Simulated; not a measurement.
The system is YCo5.

```xyz
6
Lattice="4.9420 0.0000 0.0000 -2.4710 4.2799 0.0000 0.0000 0.0000 3.9760" Properties=species:S:1:pos:R:3 pbc="T T T"
Y     0.0000    0.0000    0.0000
Co   -1.2355    2.1399    1.9880
Co    1.2355    2.1399    1.9880
Co    2.4710    0.0000    1.9880
Co    2.4710    1.4266    0.0000
Co    0.0000    2.8533    0.0000
```

Alike in all runs: program unnamed; functional PBE; potentials or basis built-in PAW; cutoff 420 eV (not typed: the program's choice for these potentials); k mesh 6 × 6 × 7; occupations fermi-dirac, width 0.05 eV.

The same cell was started in several ways:

| start | free energy over the lowest (meV/atom) | net moment (μB) | site or absolute moments (μB) | gap |
| --- | --- | --- | --- | --- |
| collinear spin, random start of up to 1.16 μB | 0.0 | -7.26 | Y +0.18; Co -1.62, -1.58 | none (metal or under the smearing width) |
| collinear spin, ferrimagnetic start of up to 2 μB | 0.0 | 7.26 | Y -0.18; Co +1.62, +1.58 | none (metal or under the smearing width) |
| collinear spin, ferromagnetic start of up to 2 μB | 0.0 | 7.26 | Y -0.18; Co +1.62, +1.58 | none (metal or under the smearing width) |
| no spin polarisation | 138.5 | - | - | none (metal or under the smearing width) |
| collinear spin, antiferromagnetic start of up to 2 μB | 0.0 | 7.26 | Y -0.18; Co +1.62, +1.58 | none (metal or under the smearing width) |

Allowing spin polarisation gains 138 meV/atom. A still lower state may exist.

Caveats: the starting moments weren't kept (some runs).

Timing: 5 timed runs behind this (PBE single point; inputs of 6 atoms) took 3.6 to 81 s of wall time each (median 37 s), on 2 threads of Intel Xeon Platinum 8488C (Sapphire Rapids). Launch command: `dft run input.yaml --threads 2 --pin off --max-ram 5632MiB --backend cpu --events-out ev --progress --plain --runs-dir out`. The hosts were shared, and the program was a development build.
